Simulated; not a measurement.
## BaZn: do energies and stresses tell the same story?

Level of theory: DFT r2SCAN, scalar-relativistic, plane waves, PAW.

Cutoff 500 eV; k points 10×10×10 on the computed 2-atom cell (Γ-centred); Gaussian smearing, width 0.10 eV; no spin polarisation.

Relaxed cell: Pm-3m, a = 4.079 Å, b = 4.079 Å, c = 4.079 Å, α = 90.00°, β = 90.00°, γ = 90.00°, 2 atoms in the primitive cell. Whether it is the stable form of this composition wasn't checked.

Energies at zero smearing and pressures from the stress tensor, at volumes with shape and atoms relaxed:
```
V (Å³/atom) E − E(first) (meV/atom) P (GPa)
     31.886                     0.00     1.60
     32.904                    -7.34     0.75
     33.922                    -9.68     0.02
     34.939                    -7.73    -0.60
     35.957                    -2.12    -1.14
```

Task: Check P = −dE/dV between neighbouring volumes, and get the bulk modulus from the pressures alone.

Result: With 1 eV/Å³ = 160.2 GPa:
```tsv
middle V (Å³/atom)	−ΔE/ΔV (GPa)	mean P (GPa)
32.395	1.156	1.175
33.413	0.367	0.386
34.430	-0.307	-0.290
35.448	-0.883	-0.871
```

The two differ by 0.02 GPa at most. The mean of two end pressures misses the average over a step by about ΔV² P″/12, up to 0.01 GPa here; with that taken off 0.01 GPa remains. Around V = 33.922 Å³/atom, the two neighbours give B = −V ΔP/ΔV = 33.922 × 1.35 / 2.035 = 22.5 GPa, against B0 = 22.4 GPa from the Birch–Murnaghan fit of the energies.

Wall-clock times with 2 atoms in the input, where recorded: r2SCAN single point (5 runs), 4 to 17 s each; r2SCAN cell relaxation, 9.5 s. They ran on one thread of Intel Xeon 6975P-C (Granite Rapids). Launch command: `dft run input.yaml --threads 1 --pin off --max-ram 2560MiB --backend cpu --events-out ev --progress --plain --runs-dir out`. The times give a sense of scale, and aren't a controlled comparison. The hosts were shared, and the program was a development build.
